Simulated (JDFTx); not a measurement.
# AlAs (F-43m) in JDFTx: notebook

Runs on AlAs. Level: RPBE. Tasks: equation of state.

Program: JDFTx 1.7.0 (patched build). These are calculated values, not measurements. Logs are shortened: lines on timing, memory, paths and dates and some standing lists are left out, and cuts for length are marked. The log counts tension as positive stress, the text compression.

## (1) The crystal as given

It takes space group F-43m (No. 216, cubic). The conventional cell has a = 5.661 Å, b = 5.661 Å, c = 5.661 Å, α = 90.00°, β = 90.00°, γ = 90.00°. As (site symmetry -43m) has 4 Al at 2.45 Å as nearest neighbours. Al (site symmetry -43m) is surrounded by 4 As at 2.45 Å.

## (2) Equation of state, RPBE, 21.31 Å³/atom (volume scaled by 0.94)

AlAs.in reads:

```
lattice Face-Centered Cubic 10.4789868686
coords-type Lattice
ion As     0.7500000000     0.7500000000     0.7500000000 1
ion Al     0.0000000000     0.0000000000     0.0000000000 1

ion-species pseudo/As.upf
ion-species pseudo/Al.upf
elec-cutoff 42 336
elec-ex-corr gga-x-rpbe gga-c-pbe
kpoint-folding 8 8 8
elec-smearing Fermi 0.0018374661
elec-n-bands 15
electronic-SCF nIterations 100 energyDiffThreshold 1e-09
electronic-minimize nIterations 30 energyDiffThreshold 1e-7
forces-output-coords Cartesian

dump-name run.$VAR
dump End Ecomponents EigStats BandEigs Kpoints Forces Stress
```

Potentials or basis: PseudoDojo-SR-PBE-0.5-standard.

Run with:

```
$ jdftx -c 1 -i AlAs.in -o AlAs.out
```

The program printed:

```text
*************** JDFTx 1.7.0 (patched build) ***************

Input parsed successfully to the following command list (including defaults):
[... the input with its defaults ...]

---------- Setting up symmetries ----------

Found 48 point-group symmetries of the bravais lattice
Found 24 space-group symmetries with basis
Applied RMS atom displacement 0 bohrs to make symmetries exact.

---------- Initializing the Grid ----------
R =
[            0      5.23949      5.23949  ]
[      5.23949            0      5.23949  ]
[      5.23949      5.23949            0  ]
unit cell volume = 287.672
G =
[  -0.599599   0.599599   0.599599  ]
[   0.599599  -0.599599   0.599599  ]
[   0.599599   0.599599  -0.599599  ]
Minimum fftbox size, Smin = [  64  64  64  ]
Chosen fftbox size, S = [  64  64  64  ]

---------- Initializing tighter grid for wavefunction operations ----------
R =
[            0      5.23949      5.23949  ]
[      5.23949            0      5.23949  ]
[      5.23949      5.23949            0  ]
unit cell volume = 287.672
G =
[  -0.599599   0.599599   0.599599  ]
[   0.599599  -0.599599   0.599599  ]
[   0.599599   0.599599  -0.599599  ]
Minimum fftbox size, Smin = [  44  44  44  ]
Chosen fftbox size, S = [  48  48  48  ]

---------- Exchange Correlation functional ----------
Initialized LibXC exchange functional 'Hammer, Hansen, and Norskov'
Initialized LibXC correlation functional 'Perdew, Burke & Ernzerhof'

---------- Setting up pseudopotentials ----------
Width of ionic core gaussian charges (only for fluid interactions / plotting) set to 0

Reading pseudopotential file 'pseudo/As.upf':
  'As' pseudopotential, 'PBE' functional
  Generated using ONCVPSP code by D. R. Hamann
  15 valence electrons, 3 orbitals, 6 projectors, 1001 radial grid points, with lMax = 2
    3D    l: 2   occupation: 10.0   eigenvalue: -1.493697
    4S    l: 0   occupation:  2.0   eigenvalue: -0.532653
    4P    l: 1   occupation:  3.0   eigenvalue: -0.190913
  Core radius for overlap checks: 1.74 bohrs.

Reading pseudopotential file 'pseudo/Al.upf':
  'Al' pseudopotential, 'PBE' functional
  Generated using ONCVPSP code by D. R. Hamann
  3 valence electrons, 2 orbitals, 6 projectors, 1001 radial grid points, with lMax = 2
    3S    l: 0   occupation:  2.0   eigenvalue: -0.284914
    3P    l: 1   occupation:  1.0   eigenvalue: -0.099668
  Core radius for overlap checks: 1.74 bohrs.

Initialized 2 species with 2 total atoms.

Folded 1 k-points by 8x8x8 to 512 k-points.

---------- Setting up k-points, bands, fillings ----------
Adding inversion symmetry to k-mesh for non-inversion-symmetric unit cell.
Reduced to 29 k-points under symmetry.
Computing the number of bands and number of electrons
Calculating initial fillings.
nElectrons:  18.000000   nBands: 15   nStates: 29

----- Setting up reduced wavefunction bases (one per k-point) -----
average nbasis = 3740.396 , ideal nbasis = 3739.950

---------- Setting up ewald sum ----------
Optimum gaussian width for ewald sums = 2.379687 bohr.
Real space sum over 1331 unit cells with max indices [  5  5  5  ]
Reciprocal space sum over 2197 terms with max indices [  6  6  6  ]

---------- Allocating electronic variables ----------
Initializing wave functions:  linear combination of atomic orbitals
Note: number of bands (15) exceeds available atomic orbitals (13)
As pseudo-atom occupations:   s ( 2 )  p ( 3 )  d ( 10 )
Al pseudo-atom occupations:   s ( 2 )  p ( 1 )
	FillingsUpdate:  mu: +0.329610150  nElectrons: 18.000000
LCAOMinimize: Iter:   0  F: -97.9910260364508332  |grad|_K:  1.800e-03  alpha:  1.000e+00
	FillingsUpdate:  mu: +0.322892108  nElectrons: 18.000000
LCAOMinimize: Iter:   1  F: -97.9969630909749441  |grad|_K:  3.134e-05  alpha:  5.466e-01  linmin: -2.601e-01  cgtest:  6.010e-01
LCAOMinimize: Encountered beta<0, resetting CG.
	FillingsUpdate:  mu: +0.322815845  nElectrons: 18.000000
LCAOMinimize: Iter:   2  F: -97.9969655957719112  |grad|_K:  9.782e-06  alpha:  7.813e-01  linmin: -2.045e-04  cgtest:  5.164e-03
	FillingsUpdate:  mu: +0.322851252  nElectrons: 18.000000
LCAOMinimize: Iter:   3  F: -97.9969658163329456  |grad|_K:  2.162e-07  alpha:  7.060e-01  linmin: -1.220e-03  cgtest: -6.732e-02
	FillingsUpdate:  mu: +0.322850466  nElectrons: 18.000000
LCAOMinimize: Iter:   4  F: -97.9969658164770152  |grad|_K:  2.135e-08  alpha:  9.449e-01  linmin:  2.245e-04  cgtest: -1.633e-02
LCAOMinimize: Converged (|Delta F|<1.000000e-06 for 2 iters).

-------- Electronic minimization -----------
Will mix electronic density at each iteration.
	FillingsUpdate:  mu: +0.322850466  nElectrons: 18.000000
	FillingsUpdate:  mu: +0.289277752  nElectrons: 18.000000
SCF: Cycle:  0   F: -98.050044004297661   dF: -5.308e-02   |Residual|: 5.218e-02   |deigs|: 1.449e-01
	FillingsUpdate:  mu: +0.289563938  nElectrons: 18.000000
SCF: Cycle:  1   F: -98.051318347467742   dF: -1.274e-03   |Residual|: 2.942e-02   |deigs|: 8.631e-03
	FillingsUpdate:  mu: +0.292193863  nElectrons: 18.000000
SCF: Cycle:  2   F: -98.051527014889203   dF: -2.087e-04   |Residual|: 4.715e-03   |deigs|: 3.474e-03
	FillingsUpdate:  mu: +0.292942261  nElectrons: 18.000000
SCF: Cycle:  3   F: -98.051552768206008   dF: -2.575e-05   |Residual|: 2.163e-03   |deigs|: 3.254e-03
	FillingsUpdate:  mu: +0.293403791  nElectrons: 18.000000
SCF: Cycle:  4   F: -98.051556177835153   dF: -3.410e-06   |Residual|: 8.125e-04   |deigs|: 6.666e-04
	FillingsUpdate:  mu: +0.293558882  nElectrons: 18.000000
SCF: Cycle:  5   F: -98.051557186125819   dF: -1.008e-06   |Residual|: 2.474e-04   |deigs|: 3.443e-04
	FillingsUpdate:  mu: +0.293633218  nElectrons: 18.000000
SCF: Cycle:  6   F: -98.051557337920386   dF: -1.518e-07   |Residual|: 6.850e-05   |deigs|: 2.320e-04
	FillingsUpdate:  mu: +0.293645161  nElectrons: 18.000000
SCF: Cycle:  7   F: -98.051557361562601   dF: -2.364e-08   |Residual|: 1.979e-05   |deigs|: 1.769e-04
	FillingsUpdate:  mu: +0.293646881  nElectrons: 18.000000
SCF: Cycle:  8   F: -98.051557369465129   dF: -7.903e-09   |Residual|: 1.275e-05   |deigs|: 1.505e-04
	FillingsUpdate:  mu: +0.293646571  nElectrons: 18.000000
SCF: Cycle:  9   F: -98.051557372400652   dF: -2.936e-09   |Residual|: 4.733e-06   |deigs|: 1.485e-04
	FillingsUpdate:  mu: +0.293646962  nElectrons: 18.000000
SCF: Cycle: 10   F: -98.051557373348047   dF: -9.474e-10   |Residual|: 3.189e-06   |deigs|: 1.379e-04
	FillingsUpdate:  mu: +0.293647268  nElectrons: 18.000000
SCF: Cycle: 11   F: -98.051557373804059   dF: -4.560e-10   |Residual|: 6.306e-07   |deigs|: 1.643e-04
SCF: Converged (|Delta E|<1.000000e-09 for 2 iters).

Setting wave functions to eigenvectors of Hamiltonian

# Stress tensor in Cartesian coordinates [Eh/a0^3]:
[ -0.000322985            0            0  ]
[            0 -0.000322985            0  ]
[            0            0 -0.000322985  ]

# Ionic positions in lattice coordinates:
ion As   0.750000000000000   0.750000000000000   0.750000000000000 1
ion Al   0.000000000000000   0.000000000000000   0.000000000000000 1

# Forces in Cartesian coordinates:
force As  -0.000000000000000   0.000000000000000  -0.000000000000000 1
force Al   0.000000000000000   0.000000000000000  -0.000000000000000 1

# Energy components:
   Eewald =      -54.6346692196077157
       EH =       36.7575562976556753
     Eloc =      -90.9027184712183640
      Enl =      -51.9596529663234321
      Exc =      -24.9600040345630596
 Exc_core =       10.4267409083410847
       KE =       77.2211901126765952
-------------------------------------
     Etot =      -98.0515573730392305
       TS =        0.0000000007648250
-------------------------------------
        F =      -98.0515573738040587

IonicMinimize: Iter:   0  F: -98.051557373804059  |grad|_K:       -nan
IonicMinimize: None of the convergence criteria satisfied after 0 iterations.

#--- Lowdin population analysis ---
# oxidation-state As -0.262
# oxidation-state Al +0.318

Dumping 'run.eigStats' ...
	eMin: -1.004890 at state 20 ( [ +0.000000 +0.500000 +0.500000 ] spin 0 )
	HOMO: +0.268065 at state 0 ( [ +0.000000 +0.000000 +0.000000 ] spin 0 )
	mu  : +0.293647
	LUMO: +0.318751 at state 20 ( [ +0.000000 +0.500000 +0.500000 ] spin 0 )
	eMax: +0.747167 at state 20 ( [ +0.000000 +0.500000 +0.500000 ] spin 0 )
	HOMO-LUMO gap: +0.050686
	Optical gap  : +0.097115 at state 0 ( [ +0.000000 +0.000000 +0.000000 ] spin 0 )
Done!
[note: mu as printed may lie anywhere between the filled and the empty levels]
```

It took 64 s on 1 thread of Intel Xeon Platinum 8375C at 2.90GHz (Ice Lake), shared host; peak memory 0.15 GiB.

Results:

| Property | Result |
| --- | --- |
| Free energy | -2668.1188 eV |
| Pressure | 9.5 GPa |
| Band gap on the k mesh | 1.38 eV, indirect (least direct gap 2.64 eV) |
| Loewdin charges | As -0.26; Al +0.32 e |

Caveat: the potentials were made for another functional, which shifts forces and pressure.

## (3) Equation of state, RPBE, 21.77 Å³/atom (volume scaled by 0.96)

AlAs.in: that of step 2 with these lines changed.

```diff
@@ -1,2 +1,2 @@
-lattice Face-Centered Cubic 10.4789868686
+lattice Face-Centered Cubic 10.5527849823
 coords-type Lattice
```

Potentials or basis: PseudoDojo-SR-PBE-0.5-standard.

Run with:

```
$ jdftx -c 1 -i AlAs.in -o AlAs.out
```

It took 62 s on 1 thread of Intel Xeon Platinum 8375C at 2.90GHz (Ice Lake), shared host; peak memory 0.16 GiB.

Results (log left out):

* Free energy: -2668.1667 eV
* Pressure: 7.4 GPa
* Band gap on the k mesh: 1.42 eV, indirect (least direct gap 2.47 eV)
* Loewdin charges: As -0.26; Al +0.32 e

Caveat: the potentials were made for another functional, which shifts forces and pressure.

## (4) Equation of state, RPBE, 22.22 Å³/atom (volume scaled by 0.98)

AlAs.in: that of step 3 with these lines changed.

```diff
@@ -1,2 +1,2 @@
-lattice Face-Centered Cubic 10.5527849823
+lattice Face-Centered Cubic 10.6255651097
 coords-type Lattice
```

Run with:

```
$ jdftx -c 1 -i AlAs.in -o AlAs.out
```

It took 61 s on 1 thread of Intel Xeon Platinum 8375C at 2.90GHz (Ice Lake), shared host; peak memory 0.16 GiB.

It converged, with:

```yaml
Free_energy: -2668.2035 eV
Pressure: 5.6 GPa
Band_gap_on_the_k_mesh: 1.46 eV, indirect (least direct gap 2.30 eV)
Loewdin_charges: As -0.26; Al +0.31 e
```

Caveat: the potentials were made for another functional, which shifts forces and pressure.

## (5) Equation of state, RPBE, 22.67 Å³/atom

AlAs.in: that of step 4 with these lines changed.

```diff
@@ -1,2 +1,2 @@
-lattice Face-Centered Cubic 10.6255651097
+lattice Face-Centered Cubic 10.6973616463
 coords-type Lattice
```

Run with:

```
$ jdftx -c 1 -i AlAs.in -o AlAs.out
```

Wall time 65 s (1 thread of Intel Xeon Platinum 8375C at 2.90GHz (Ice Lake), shared host); peak memory 0.16 GiB.

Results (log left out):

* Free energy: -2668.2303 eV
* Pressure: 3.9 GPa
* Band gap on the k mesh: 1.50 eV, indirect (least direct gap 2.14 eV)
* Loewdin charges: As -0.26; Al +0.31 e

Caveat: the potentials were made for another functional, which shifts forces and pressure.

## (6) Equation of state, RPBE, 23.13 Å³/atom (volume scaled by 1.02)

AlAs.in: that of step 5 with these lines changed.

```diff
@@ -1,2 +1,2 @@
-lattice Face-Centered Cubic 10.6973616463
+lattice Face-Centered Cubic 10.7682071654
 coords-type Lattice
```

Potentials or basis: PseudoDojo-SR-PBE-0.5-standard.

Run with:

```
$ jdftx -c 1 -i AlAs.in -o AlAs.out
```

Wall time 63 s (1 thread of Intel Xeon Platinum 8375C at 2.90GHz (Ice Lake), shared host); peak memory 0.16 GiB.

It converged, with:

* Free energy: -2668.2479 eV
* Pressure: 2.4 GPa
* Band gap on the k mesh: 1.54 eV, indirect (least direct gap 1.99 eV)
* Loewdin charges: As -0.25; Al +0.31 e

Caveat: the potentials were made for another functional, which shifts forces and pressure.

## (7) Equation of state, RPBE, 23.58 Å³/atom (volume scaled by 1.04)

AlAs.in: that of step 6 with these lines changed.

```diff
@@ -1,2 +1,2 @@
-lattice Face-Centered Cubic 10.7682071654
+lattice Face-Centered Cubic 10.8381325481
 coords-type Lattice
```

Run with:

```
$ jdftx -c 1 -i AlAs.in -o AlAs.out
```

It took 61 s on 1 thread of Intel Xeon Platinum 8375C at 2.90GHz (Ice Lake), shared host; peak memory 0.16 GiB.

It converged, with:

```yaml
Free_energy: -2668.2574 eV
Pressure: 1.0 GPa
Band_gap_on_the_k_mesh: 1.57 eV, indirect (least direct gap 1.84 eV)
Loewdin_charges: As -0.25; Al +0.31 e
```

Caveat: the potentials were made for another functional, which shifts forces and pressure.

## (8) Equation of state, RPBE, 24.04 Å³/atom (volume scaled by 1.06)

AlAs.in: that of step 7 with these lines changed.

```diff
@@ -1,2 +1,2 @@
-lattice Face-Centered Cubic 10.8381325481
+lattice Face-Centered Cubic 10.9071671007
 coords-type Lattice
```

Run with:

```
$ jdftx -c 1 -i AlAs.in -o AlAs.out
```

It took 67 s on 1 thread of Intel Xeon Platinum 8375C at 2.90GHz (Ice Lake), shared host; peak memory 0.16 GiB.

The run converged. Its results:

```yaml
Free_energy: -2668.2595 eV
Pressure: -0.2 GPa
Band_gap_on_the_k_mesh: 1.61 eV, indirect (least direct gap 1.69 eV)
Loewdin_charges: As -0.25; Al +0.30 e
```

Caveat: the potentials were made for another functional, which shifts forces and pressure.

## (9) Equation of state, RPBE

Potentials or basis: PseudoDojo-SR-PBE-0.5-standard.

This step only gathers the single runs of the series.

What came out:

| Property | Result |
| --- | --- |
| Equilibrium volume | 23.94 Å³/atom (rough: see the caveat) |
| Bulk modulus | 64 GPa (rough) |

Energy against volume, from the lowest point:
| volume (Å³/atom) | energy (meV/atom) |
| --- | --- |
| 21.314 | 70.37 |
| 21.768 | 46.42 |
| 22.221 | 28.03 |
| 22.675 | 14.63 |
| 23.128 | 5.80 |
| 23.582 | 1.05 |
| 24.035 | 0.00 |

Caveat: the minimum lies near or beyond the end of the volumes run; the potentials were made for another functional, which shifts forces and pressure.
